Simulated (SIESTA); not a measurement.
KNbO3 under changes of volume

One of the cells (13.235 Å³/atom); the others are scaled copies at fixed shape and fractional positions:

```
Nb K O
1.0
     4.02246    0.00000    0.00000
     0.00000    4.02246    0.00000
     0.00000    0.00000    4.08991
Nb K O
1 1 3
Cartesian
  2.0112 2.0112 2.0450
  0.0000 0.0000 0.0736
  0.0000 2.0112 2.2086
  2.0112 0.0000 2.2086
  2.0112 2.0112 0.1800
```

Measurements of this composition are mostly on another form, of space group No. 38.

| Property | Result |
| --- | --- |
| Program | SIESTA 5.4.2 |
| Functional | PBE |
| Potentials or basis | PseudoDojo 0.4 standard (PBE files) |
| Basis | DZP (energy shift 0.002 Ry; d shell added on K) |
| Grid cutoff | 800 Ry |
| Energy shift | 0.002 Ry |
| k mesh | 7 × 7 × 7 |
| Occupations | fermi-dirac, width 0.05 eV |
| Spin | no spin polarisation |

```tsv
volume (Å³/atom)	energy over the lowest point (meV/atom)	pressure (GPa)	gap on the mesh (eV)	largest force (eV/Å)
12.197	75.77	20.7	1.48	1.559
12.457	46.51	15.6	1.44	1.200
12.716	25.06	11.0	1.40	0.878
13.235	?	?	?	?
13.495	0.00	-0.1	1.30	0.026
13.754	2.60	-3.1	1.26	0.257
```

Question: What does the run at 13.235 Å³/atom give?

Answer: Energy over the lowest point 2.49 meV/atom; pressure 3.2 GPa; gap on the mesh 1.33 eV; largest force 0.266 eV/Å.

Worked out: A Birch-Murnaghan fit of order 3 (a polynomial in V^(-2/3)) to the other rows has its minimum at 13.49 Å³/atom with B0 = V·E''(V) = 164 GPa and B' = 4.4 at fixed shape and positions, which overstates the stiffness. It gives 2.48 meV/atom at 13.235 Å³/atom, against the run's 2.49, and -dE/dV = 3.2 GPa, against 3.2. A straight line through the other rows of the gap, of slope -1.8 eV per unit of ln V, gives 1.33 eV, against the run's 1.33.

Energies are extrapolated to zero smearing.

Caveats: semicore shells carry a single zeta, which can move pressures by several GPa and volumes by a few percent; an odd mesh through Γ misses points on the zone boundary, where band edges often lie; the basis of atomic orbitals isn't converged, which shifts pressures, moduli and gaps; forces of over 1 eV/Å show positions far from the minimum, so gaps and moduli don't describe the material at rest (some runs). Spin-orbit coupling on Nb is left out.

Timing: 6 timed runs behind this (PBE single point; inputs of 5 atoms) took 2.3 to 2.9 min of wall time each (median 2.5 min), on one thread of Arm Neoverse V1. Launch command of the longest: `siesta KNbO3.fdf > KNbO3.out 2>&1`. The hosts were shared with other jobs.
